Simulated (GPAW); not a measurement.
## TaRu in GPAW: convergence with bands over the usual count

Input of the first run (bands over the usual count 0.72); the others differ in this setting and in those tied to it:

Contents of run.py:

```python
from ase.dft.bandgap import bandgap
from ase.io import read, write
from ase.units import GPa
from gpaw import GPAW, PW

atoms = read('TaRu.xyz')

calc = GPAW(mode=PW(600),
            xc='PBE',
            kpts={'size': (6, 6, 4), 'gamma': True},
            occupations={'name': 'fermi-dirac', 'width': 0.05},
            nbands=20,
            convergence={'density': 1e-05, 'energy': 1e-05},
            maxiter=100,
            txt='gpaw.txt')
atoms.calc = calc
energy = atoms.get_potential_energy()
forces = atoms.get_forces()
stress = atoms.get_stress()
calc.write('gs.gpw')
write('result.traj', atoms)
print(f'Energy: {energy:.6f} eV')
print('Forces (eV/A):')
print(forces.round(4))
print('Stress (GPa):', (stress / GPa).round(3))
print('Fermi level:', round(calc.get_fermi_level(), 4), 'eV')
print(f'Gap: {bandgap(calc)[0]:.4f} eV, direct: {bandgap(calc, direct=True)[0]:.4f} eV')
```

File TaRu.xyz:

```xyz
2
Lattice="1.6541220000 -2.3416130000 0.0000000000 1.6541220000 2.3416130000 0.0000000000 0.0000000000 0.0000000000 4.1624230000" Properties=species:S:1:pos:R:3 pbc="T T T"
Ta     1.6541220000      0.0000000000      2.0812115000
Ru     0.0000000000      0.0000000000      0.0000000000
```

Potentials or basis: GPAW PAW data sets (gpaw-data 1.2.1), pw.

The run is started by

```bash
$ OMP_NUM_THREADS=1 python run.py
```

The cell comes from a database or a generator and needn't be the stable form of this composition.

Hardware: 1 thread of Arm Neoverse V1 (shared host).

```
bands over the usual count  energy less the tightest run, at zero smearing (meV/atom)  SCF cycles  CPU time (s)  peak memory (GiB)
                      0.72                                                       0.00          11            20               0.16
                       0.8                                                       0.00          11            22               0.16
                       0.9                                                       0.00          11            24               0.16
                         1                                                       0.00          11            27               0.16
                       1.3                                                       0.00          11            34               0.17
                       1.7                                                       0.00          11            44               0.18
                       2.5                                                       0.00          11            66               0.19
```

Against the tightest run, the energy stays within 1 meV/atom from 0.72 on. The tightest run that finished is the yardstick and may itself not be fully converged.

Caveat, for the tightest run too: the k mesh is coarse (spacing up to 0.39 Å⁻¹), so the values aren't converged. The run has no spin-orbit coupling, so splittings on Ta are missing.
